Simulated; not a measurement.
SiNi3: the effect of functional

SiNi3:

```
Ni Si
1.0
     3.54200    0.00000    0.00000
     0.00000    3.54200    0.00000
     0.00000    0.00000    3.54200
Ni Si
3 1
Direct
  0.50000 0.50000 0.00000
  0.50000 0.00000 0.50000
  0.00000 0.50000 0.50000
  0.00000 0.00000 0.00000
```

Alike in all runs:

```yaml
Program: an electronic-structure code
Task: band structure
Potentials_or_basis: all-electron LAPW, scalar-relativistic
Cutoff: 283 eV (chosen from the basis error)
Basis_error_allowed: 0.002 eV/atom
k_mesh: 8 × 8 × 8
Occupations: fermi-dirac, width 0.05 eV
Spin: collinear spin, ferromagnetic start
Starting_moments: "[1.0, 1.0, 1.0, 0.0] μB"
```

| functional | pressure (GPa) | moment (μB) |
| --- | --- | --- |
| PBEsol | -14.1 | 0.00 |
| LDA | -20.2 | 0.00 |
| r2SCAN | ? | ? |

Task: What does the run with functional r2SCAN give?

Result: Pressure -13.6 GPa; moment 0.18 μB.

Caveats: the starting moments weren't kept.

Runs at the PBE level aren't shown here.

Wall times with 4 atoms in the input: LDA band structure, 16 s; PBEsol band structure, 18 s; r2SCAN band structure, 27 s. They ran on 4 threads of Intel Xeon Platinum 8488C (Sapphire Rapids). This isn't a like-for-like benchmark. The hosts were shared, so the times are rough. The program was a development build.
